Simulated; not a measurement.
Set up this calculation, as the native input.

```yaml
Task: band structure
Functional: HSE03
Potentials_or_basis: built-in PAW
Cutoff: "420 eV (not typed: the program's choice for these potentials)"
k_mesh: 4 × 4 × 4
Occupations: fermi-dirac, width 0.05 eV
Spin: no spin polarisation
Path: "[[\"G\", \"X\", \"M\", \"G\", \"R\", \"X\"], [\"M\", \"R\"]]"
Points_for_each_segment_of_the_path: 4
```

Crystal: TiPt.

```
Pt Ti
1.0
     3.19200    0.00000    0.00000
     0.00000    3.19200    0.00000
     0.00000    0.00000    3.19200
Pt Ti
1 1
Direct
  0.00000 0.00000 0.00000
  0.50000 0.50000 0.50000
```

These files were run (other wordings do the same):

input

```
crystal:
  lattice:
    - [3.192, 0.0, 0.0]
    - [0.0, 3.192, 0.0]
    - [0.0, 0.0, 3.192]
  atoms:
    - { symbol: Pt, position: [0.0, 0.0, 0.0] }
    - { symbol: Ti, position: [0.5, 0.5, 0.5] }
hamiltonian:
  xc: { exchange: pbe, correlation: pbe, exx: { coeff: 0.25, omega: 0.3 } }
  pseudopotentials: { kind: paw }
kpoints:
  mp_grid: { grid: [4, 4, 4] }
  band_path:
    path:
      - [[0.0, 0.0, 0.0], [0.0, 0.5, 0.0], [0.5, 0.5, 0.0], [0.0, 0.0, 0.0], [0.5, 0.5, 0.5], [0.0, 0.5, 0.0]]
      - [[0.5, 0.5, 0.0], [0.5, 0.5, 0.5]]
    npoints: 4
scf:
  occupations: { method: fermi_dirac, width: 0.05 }
  n_extra_bands: 6
output:
  forces: true
  stress: true
  eigenvalues: true
  fatbands: false
```

Results of the run:

* Pressure: -5.6 GPa
* Band gap on the k mesh: none (metal or under the smearing width)

Caveat: the k mesh is coarse (spacing up to 0.49 Å⁻¹), so the values aren't converged, least of all with exact exchange; spin-orbit coupling is left out, which moves the levels of the heavy elements; the PAW data sets come from PBE, with cores solved anew for the run's functional, which leaves a small shift of forces and pressure; the thresholds are loose for stress.

Wall time 20 s on 1 × NVIDIA H100 80GB HBM3 with 2 threads of AMD EPYC 7R13 Processor (Zen 3), on a shared host, peak memory 1.6 GiB.
